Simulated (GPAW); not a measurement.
The system is SiC (Moissanite 3C).

```
Si C
1.0
     0.00000    2.17900    2.17900
     2.17900    0.00000    2.17900
     2.17900    2.17900    0.00000
Si C
1 1
Cartesian
  0.0000 0.0000 0.0000
  3.2685 3.2685 3.2685
```

Base run:

* Program: GPAW 26.7.0
* Functional: r2SCAN
* Potentials or basis: GPAW PAW data sets (gpaw-data 1.2.1)
* Cutoff: 800 eV
* Basis: pw
* k mesh: 10 × 10 × 10
* Occupations: fermi-dirac, width 0.05 eV
* Spin: no spin polarisation

Its results: band gap on the k mesh 1.74 eV, indirect (least direct gap 5.08 eV); pressure 1.0 GPa.

Question: The run is repeated on the same cell with these changes: functional from r2SCAN to MS2. What comes out?

Answer: Band gap on the k mesh 1.67 eV, indirect (least direct gap 4.88 eV); pressure 0.8 GPa.

Caveats: the PAW data sets were made with another functional, which shifts forces and pressure a little.

Not every run made on this cell is shown here.

Wall times with 2 atoms in the input: r2SCAN band structure, 38 s on one thread of Intel Xeon 6975P-C (Granite Rapids); MS2 band structure, 2.1 min on one thread of Arm Neoverse N1. This isn't a like-for-like benchmark. The hosts were shared with other jobs.
